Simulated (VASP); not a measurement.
Crystal: Te2Pd (Merenskyite).

```
Te Pd
1.0
     4.15510    0.00000    0.00000
    -2.07755    3.59842    0.00000
     0.00000    0.00000    5.27655
Te Pd
2 1
Direct
  0.33333 0.66667 0.26139
  0.66667 0.33333 0.73861
  0.00000 0.00000 0.00000
```

The cell isn't the ideal one: a relaxed cell with its volume scaled by 1.04.

| Quantity | Value |
| --- | --- |
| Program | VASP 6.6.1 |
| Task | relaxation of shape and atoms at fixed volume |
| Functional | PBE |
| Potentials or basis | VASP PAW PBE potentials, release 64 (Te, Pd) |
| Cutoff | 300 eV |
| k mesh | 6 × 6 × 4 |
| Occupations | methfessel-paxton, width 0.1 eV |
| Spin | no spin polarisation |

At the start: pressure -2.8 GPa; volume 26.30 Å³/atom.

Task: Where does the relaxation end?

Result: Over 5 steps the energy falls by 3.3 meV/atom; space group P-3m1 (No. 164, to 0.05 Å).

The path:
```
step  energy change (eV)  largest force (eV/Å)  pressure (GPa)
   1              0.0000                0.2379           -2.84
   2             -0.0055                0.1540           -2.51
   3             -0.0098                0.0063           -1.80
   4             -0.0098                0.0110           -1.79
   5             -0.0099                0.0049           -1.77
```

Final structure:
```cif
data_structure
_symmetry_space_group_name_H-M 'P 1'
_symmetry_Int_Tables_number 1
_cell_length_a 4.1312
_cell_length_b 4.1312
_cell_length_c 5.3378
_cell_angle_alpha 90.000
_cell_angle_beta 90.000
_cell_angle_gamma 120.000
_cell_volume 78.89
loop_
_atom_site_label
_atom_site_type_symbol
_atom_site_fract_x
_atom_site_fract_y
_atom_site_fract_z
_atom_site_occupancy
Te1 Te 0.33333 0.66667 0.25500 1
Te2 Te 0.66667 0.33333 0.74500 1
Pd1 Pd 0.00000 0.00000 0.00000 1
```

Caveat: the cutoff is under 1.25 times the usual one of these potentials, so pressure, stress and relaxed cells hold a basis-set (Pulay) error.

Timing: the PBE relaxation behind this (3 atoms in its input) needed 28 s of wall time on one MPI rank of Intel Xeon Platinum 8488C (Sapphire Rapids). Command: `mpirun -np 1 vasp_std > vasp.out`. The host was shared with other jobs.
